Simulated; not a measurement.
## MnSe: the effect of functional

The system is MnSe.

```
Se Mn
1.0
     0.00000    2.73429    2.73429
     2.73429    0.00000    2.73429
     2.73429    2.73429    0.00000
Se Mn
1 1
Direct
  0.50000 0.50000 0.50000
  0.00000 0.00000 0.00000
```

The cell is a database's computed one.

Alike in all runs:

```yaml
Program: an electronic-structure code
Task: band structure
Potentials_or_basis: all-electron LAPW, scalar-relativistic
Cutoff: 232 eV (chosen from the basis error)
Basis_error_allowed: 0.001 eV/atom
k_mesh: 8 × 8 × 8
Occupations: fermi-dirac, width 0.05 eV
Spin: collinear spin, ferromagnetic start
Starting_moments: "[0.0, 4.0] μB"
```

Task: One run gave: pressure -6.2 GPa; moment 4.69 μB. Which functional did it use?
A. PBEsol
B. LDA
C. r2SCAN

Result: A.

| functional | pressure (GPa) | moment (μB) |
| --- | --- | --- |
| PBEsol | -6.2 | 4.69 |
| LDA | -9.2 | 4.65 |
| r2SCAN | 0.0 | 4.99 |

Caveats: a cell with one magnetic atom can't hold antiferromagnetic order, which such compounds often take.

Wall times with 2 atoms in the input: LDA band structure, 13 s; PBEsol band structure, 13 s; r2SCAN band structure, 26 s. They ran on 2 threads of Arm Neoverse V2. The times give a sense of scale, and aren't a controlled comparison. The hosts were shared, and the program was a development build.
